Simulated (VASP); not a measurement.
# Al2O3 (R-3) in VASP: a series of runs, part 2 of 3

VASP 6.6.1. Earlier steps stand in the parts before.

### Step 3. Band structure, r2SCAN

Contents of INCAR:

```
SYSTEM = Al2O3
ALGO     = Normal         ! electronic algorithm
EDIFF    = 1E-6           ! SCF threshold, eV
ENCUT    = 520            ! plane-wave cutoff, eV
ISIF     = 2              ! what is computed and relaxed
ISMEAR   = -1             ! smearing method
LASPH    = .TRUE.         ! aspherical terms in the spheres
LCHARG   = .FALSE.        ! write CHGCAR
LMIXTAU  = .TRUE.       
LREAL    = .FALSE.        ! projectors in reciprocal space
LWAVE    = .FALSE.        ! write WAVECAR
METAGGA  = R2SCAN         ! meta-GGA
NBANDS   = 35             ! bands
NELM     = 100            ! most SCF steps
PREC     = Accurate       ! precision mode
SIGMA    = 0.05           ! smearing width, eV
```

Contents of KPOINTS:

```
k-points
0
G
  7 7 7
  0 0 0
```

Contents of POSCAR:

```
Al2O3
1.0
    2.3988000139      1.3849478338      4.4627087000
   -2.3988000139      1.3849478338      4.4627087000
    0.0000000000     -2.7698956675      4.4627087000
Al O
4 6
Direct
    0.6931981500      0.6931981500      0.6931981500
    0.3068018500      0.3068018500      0.3068018500
    0.5000000000      0.5000000000      0.5000000000
    0.0000000000      0.0000000000      0.0000000000
    0.1079725200      0.3960377100      0.7203614700
    0.2796385300      0.8920274800      0.6039622900
    0.6039622900      0.2796385300      0.8920274800
    0.3960377100      0.7203614700      0.1079725200
    0.7203614700      0.1079725200      0.3960377100
    0.8920274800      0.6039622900      0.2796385300
```

Contents of KPOINTS_OPT:

```
path GLB1,BZGX,QFP1Z,LP
10
line-mode
reciprocal
 0.0000000000  0.0000000000  0.0000000000  G
 0.5000000000  0.0000000000  0.0000000000  L

 0.5000000000  0.0000000000  0.0000000000  L
 0.5000000000  0.2308730922 -0.2308730922  B1

 0.7691269078  0.5000000000  0.2308730922  B
 0.5000000000  0.5000000000  0.5000000000  Z

 0.5000000000  0.5000000000  0.5000000000  Z
 0.0000000000  0.0000000000  0.0000000000  G

 0.0000000000  0.0000000000  0.0000000000  G
 0.3654365461  0.0000000000 -0.3654365461  X

 0.6345634539  0.3654365461  0.0000000000  Q
 0.5000000000  0.5000000000  0.0000000000  F

 0.5000000000  0.5000000000  0.0000000000  F
 0.6345634539  0.6345634539  0.2308730922  P1

 0.6345634539  0.6345634539  0.2308730922  P1
 0.5000000000  0.5000000000  0.5000000000  Z

 0.5000000000  0.0000000000  0.0000000000  L
 0.7691269078  0.3654365461  0.3654365461  P
```

Potentials or basis: VASP PAW PBE potentials, release 64 (Al, O).

Run with:

```
cat potpaw_PBE.64/Al/POTCAR potpaw_PBE.64/O/POTCAR > POTCAR
mpirun -np 1 vasp_std > vasp.out
```

Run time: 17 min. Hardware: 1 thread of Intel Xeon Platinum 8488C (Sapphire Rapids), shared host; peak memory 0.39 GiB.

It converged, with:

```yaml
Free_energy: -95.4649 eV
Pressure: 0.4 GPa
Largest_force: 0.022 eV/Å
Band_gap_on_the_k_mesh: 6.96 eV, indirect (least direct gap 6.97 eV)
Band_gap_along_the_path: 6.95 eV, indirect (least direct gap 6.97 eV)
```

Forces on the atoms (eV/Å):
```
Al   0.000  0.000  0.009
Al   0.000  0.000 -0.009
Al   0.000  0.000  0.000
Al   0.000  0.000  0.000
O   -0.007 -0.009  0.019
O   -0.011  0.002 -0.019
O    0.004 -0.010 -0.019
O   -0.004  0.010  0.019
O    0.011 -0.002  0.019
O    0.007  0.009 -0.019
```

Stress tensor (GPa, compression positive):
```
0.40 0.00 0.00
0.00 0.40 0.00
0.00 0.00 0.31
```

Levels at the corners of the path, in eV from the valence-band top:
```
point  band 22  band 23  band 24  band 25  band 26  band 27
    Γ    -0.04    -0.02    -0.02     6.95     9.97    11.99
    L    -0.90    -0.24    -0.24    10.04    10.16    10.52
    L    -0.90    -0.24    -0.24    10.04    10.16    10.52
   B1    -0.80    -0.53    -0.31    10.14    10.38    10.86
    B    -0.80    -0.53    -0.31    10.14    10.38    10.86
    Z    -0.85    -0.07    -0.07     9.24     9.26    11.71
    Z    -0.85    -0.07    -0.07     9.24     9.26    11.71
    Γ    -0.04    -0.02    -0.02     6.95     9.97    11.99
    Γ    -0.04    -0.02    -0.02     6.95     9.97    11.99
    X    -0.73    -0.46    -0.33     9.88    10.40    10.75
    Q    -0.73    -0.46    -0.33     9.88    10.40    10.75
    F    -0.77    -0.45    -0.41    10.24    10.30    11.03
    F    -0.77    -0.45    -0.41    10.24    10.30    11.03
   P1    -0.76    -0.62    -0.34    10.40    10.43    10.91
   P1    -0.76    -0.62    -0.34    10.40    10.43    10.91
    Z    -0.85    -0.07    -0.07     9.24     9.26    11.71
    L    -0.90    -0.24    -0.24    10.04    10.16    10.52
    P    -0.76    -0.62    -0.34    10.40    10.43    10.91
```

Caveat: the PAW data sets were made with another functional, which shifts forces and pressure a little. r2SCAN opens gaps a little over a GGA but as a rule still falls short of measured ones.

### Step 4. Band structure, PBE

POSCAR is that of step 3.

Contents of INCAR.step1:

```
PREC     = Accurate       # precision mode
ENCUT    = 900            # plane-wave cutoff, eV
EDIFF    = 1E-6           # SCF threshold, eV
ISMEAR   = -1             # smearing method
SIGMA    = 0.05           # smearing width, eV
LREAL    = F              # projectors in reciprocal space
LASPH    = T              # aspherical terms in the spheres
NELM     = 80             # most SCF steps
ALGO     = Normal         # electronic algorithm
ISIF     = 2              # what is computed and relaxed
LWAVE    = F              # write WAVECAR
LCHARG   = T              # write CHGCAR
GGA      = PE             # functional
```

Contents of KPOINTS.step1:

```
regular mesh
0
Gamma
  5 5 5
```

Contents of INCAR.step2:

```
PREC     = Accurate       # precision mode
ENCUT    = 900            # plane-wave cutoff, eV
EDIFF    = 1E-6           # SCF threshold, eV
ISMEAR   = 0              # smearing method
SIGMA    = 0.05           # smearing width, eV
LREAL    = F              # projectors in reciprocal space
LASPH    = T              # aspherical terms in the spheres
NELM     = 80             # most SCF steps
ALGO     = Normal         # electronic algorithm
ISIF     = 2              # what is computed and relaxed
LWAVE    = F              # write WAVECAR
LCHARG   = F              # write CHGCAR
GGA      = PE             # functional
ICHARG   = 11             # starting density
```

Contents of KPOINTS.step2:

```
path GLB1,BZGX,QFP1Z,LP
20
line-mode
reciprocal
 0.0000000000  0.0000000000  0.0000000000  G
 0.5000000000  0.0000000000  0.0000000000  L

 0.5000000000  0.0000000000  0.0000000000  L
 0.5000000000  0.2308730922 -0.2308730922  B1

 0.7691269078  0.5000000000  0.2308730922  B
 0.5000000000  0.5000000000  0.5000000000  Z

 0.5000000000  0.5000000000  0.5000000000  Z
 0.0000000000  0.0000000000  0.0000000000  G

 0.0000000000  0.0000000000  0.0000000000  G
 0.3654365461  0.0000000000 -0.3654365461  X

 0.6345634539  0.3654365461  0.0000000000  Q
 0.5000000000  0.5000000000  0.0000000000  F

 0.5000000000  0.5000000000  0.0000000000  F
 0.6345634539  0.6345634539  0.2308730922  P1

 0.6345634539  0.6345634539  0.2308730922  P1
 0.5000000000  0.5000000000  0.5000000000  Z

 0.5000000000  0.0000000000  0.0000000000  L
 0.7691269078  0.3654365461  0.3654365461  P
```

Potentials or basis: VASP PAW PBE potentials, release 64 (Al, O).

Run with:

```
cat potpaw_PBE.64/Al/POTCAR potpaw_PBE.64/O/POTCAR > POTCAR
cp INCAR.step1 INCAR
cp KPOINTS.step1 KPOINTS
mpirun -np 1 vasp_std > vasp.out
cp INCAR.step2 INCAR
cp KPOINTS.step2 KPOINTS
mpirun -np 1 vasp_std > vasp.out
```

OUTCAR:

```text
PREC = Accurate
   ENCUT = 900
   EDIFF = 1E-6
   ISMEAR = 0
   LREAL = F
   LASPH = T
   NELM = 80
   ISIF = 2
   GGA = PE
   ICHARG = 11

 ion  position               nearest neighbor table
   1  0.693  0.693  0.693-   5 1.83   8 1.83   9 1.83  10 2.00   6 2.00   7 2.00   3 2.59   4 2.79
                             4 2.79   4 2.79   2 2.86   2 2.86   2 2.86   3 3.35   3 3.35   3 3.35
   2  0.307  0.307  0.307-  10 1.83   7 1.83   6 1.83   5 2.00   9 2.00   8 2.00   3 2.59   4 2.79
                             4 2.79   4 2.79   1 2.86   1 2.86   1 2.86   3 3.35   3 3.35   3 3.35
   3  0.500  0.500  0.500-   7 1.92   8 1.92   6 1.92   9 1.92   5 1.92  10 1.92   1 2.59   2 2.59
[... 1013 lines left out ...]
  external PRESSURE =      74.4021239 kB  Pullay stress =       0.0000000 kB

 VOLUME and BASIS-vectors are now :
 -----------------------------------------------------------------------------
  energy-cutoff  :      900.00
  volume of cell :       88.96
      direct lattice vectors                 reciprocal lattice vectors
     2.398800014  1.384947834  4.462708700     0.208437551  0.120341476  0.074693052
    -2.398800014  1.384947834  4.462708700    -0.208437551  0.120341476  0.074693052
     0.000000000 -2.769895668  4.462708700     0.000000000 -0.240682952  0.074693052

 POSITION                                       TOTAL-FORCE (eV/Angst)
 -----------------------------------------------------------------------------------
      0.00000      0.00000      9.28062        -0.000000      0.000000      0.079038
      0.00000      0.00000      4.10750        -0.000000     -0.000000     -0.079038
      0.00000      0.00000      6.69406        -0.000000     -0.000000      0.000000
      0.00000      0.00000      0.00000        -0.000000     -0.000000      0.000000
     -0.69101     -1.29730      5.46401         0.004919     -0.125741      0.235629
     -1.46900     -0.05022      7.92411        -0.106435     -0.067131     -0.235629
      0.77799     -1.24708      7.92411         0.111355     -0.058610     -0.235629
     -0.77799      1.24708      5.46401        -0.111355      0.058610      0.235629
      1.46900      0.05022      5.46401         0.106435      0.067131      0.235629
      0.69101      1.29730      7.92411        -0.004919      0.125741     -0.235629
 -----------------------------------------------------------------------------------
    total drift:                               -0.000000      0.000000      0.000000

  FREE ENERGIE OF THE ION-ELECTRON SYSTEM (eV)
  ---------------------------------------------------
  free  energy   TOTEN  =       -74.2154791003 eV

  energy  without entropy=      -74.2154791003  energy(sigma->0) =      -74.21547910
```

OUTCAR.step1:

```text
PREC = Accurate
   ENCUT = 900
   EDIFF = 1E-6
   ISMEAR = -1
   LREAL = F
   LASPH = T
[... 1012 lines left out ...]
      0.77799     -1.24708      7.92411         0.085765     -0.019279     -0.223932
     -0.77799      1.24708      5.46401        -0.085765      0.019279      0.223932
      1.46900      0.05022      5.46401         0.059578      0.064635      0.223932
      0.69101      1.29730      7.92411        -0.026186      0.083914     -0.223932
 -----------------------------------------------------------------------------------
    total drift:                               -0.000000      0.000000      0.000000

  FREE ENERGIE OF THE ION-ELECTRON SYSTEM (eV)
  ---------------------------------------------------
  free  energy   TOTEN  =       -74.1352203896 eV

  energy  without entropy=      -74.1352203895  energy(sigma->0) =      -74.13522039
```

Wall time 13 min (1 thread of Intel Xeon Platinum 8559C (Emerald Rapids), shared host); peak memory 0.92 GiB.

Results:

```
Band gap on the k mesh  : 6.07 eV, indirect (least direct gap 6.09 eV)
Band gap along the path : 6.07 eV, indirect (least direct gap 6.09 eV)
```

Levels at the corners of the path, in eV from the valence-band top:
```csv
point,band 22,band 23,band 24,band 25,band 26,band 27
Γ,-0.05,-0.02,-0.02,6.07,9.02,10.90
L,-0.88,-0.23,-0.23,9.16,9.29,9.49
L,-0.88,-0.23,-0.23,9.16,9.29,9.49
B1,-0.78,-0.52,-0.30,9.22,9.53,9.86
B,-0.78,-0.52,-0.30,9.22,9.53,9.86
Z,-0.81,-0.07,-0.07,8.29,8.39,10.57
Z,-0.81,-0.07,-0.07,8.29,8.39,10.57
Γ,-0.05,-0.02,-0.02,6.07,9.02,10.90
Γ,-0.05,-0.02,-0.02,6.07,9.02,10.90
X,-0.72,-0.44,-0.32,8.98,9.51,9.75
Q,-0.72,-0.44,-0.32,8.98,9.51,9.75
F,-0.76,-0.44,-0.40,9.36,9.39,9.98
F,-0.76,-0.44,-0.40,9.36,9.39,9.98
P1,-0.74,-0.61,-0.32,9.53,9.55,9.91
P1,-0.74,-0.61,-0.32,9.53,9.55,9.91
Z,-0.81,-0.07,-0.07,8.29,8.39,10.57
L,-0.88,-0.23,-0.23,9.16,9.29,9.49
P,-0.74,-0.61,-0.32,9.53,9.55,9.91
```

Caveat: the log is that of the step along the path at fixed density, whose energy, stress, charges and moments have no meaning. Expect the measured gap to be larger: semilocal functionals such as PBE lack the derivative discontinuity.

[end of part 2 of 3]
